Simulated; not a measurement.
Input of a run:

input.yaml

```yaml
crystal:
  lattice:
    - [0.0, 2.9689276942, 2.9689276942]
    - [2.9689276942, 0.0, 2.9689276942]
    - [2.9689276942, 2.9689276942, 0.0]
  atoms:
    - { symbol: Se, position: [0.75, 0.75, 0.75] }
    - { symbol: Mg, position: [0.0, 0.0, 0.0] }
kpoints:
  mp_grid: { grid: [8, 8, 8] }
scf:
  occupations: { method: fermi_dirac, width: 0.05 }
hamiltonian:
  xc: pbe
  pseudopotentials: { kind: all_electron, lapw: { basis_error: 0.001 } }
output:
  forces: true
  stress: true
  eigenvalues: true
  populations: true
```

Potentials or basis: all-electron LAPW, scalar-relativistic.

The run is started by

```bash
$ dft run input.yaml --threads 1 --pin off --max-ram 3072MiB --backend cpu --events-out ev --progress --plain --runs-dir out
```

Question: Predict the band gap on the k mesh.

Answer: 2.66 eV, direct.

Question: What does it give for the pressure?

Answer: 1.4 GPa.

Question: What does it give for the Loewdin charges?

Answer: Se -1.25; Mg +1.39 e.

The PBE single point behind this (2 atoms in its input) took 3 s of wall time on one thread of AMD EPYC 9R45 (Zen 5), with a peak memory of 0.36 GiB. The host was shared, and the program was a development build.
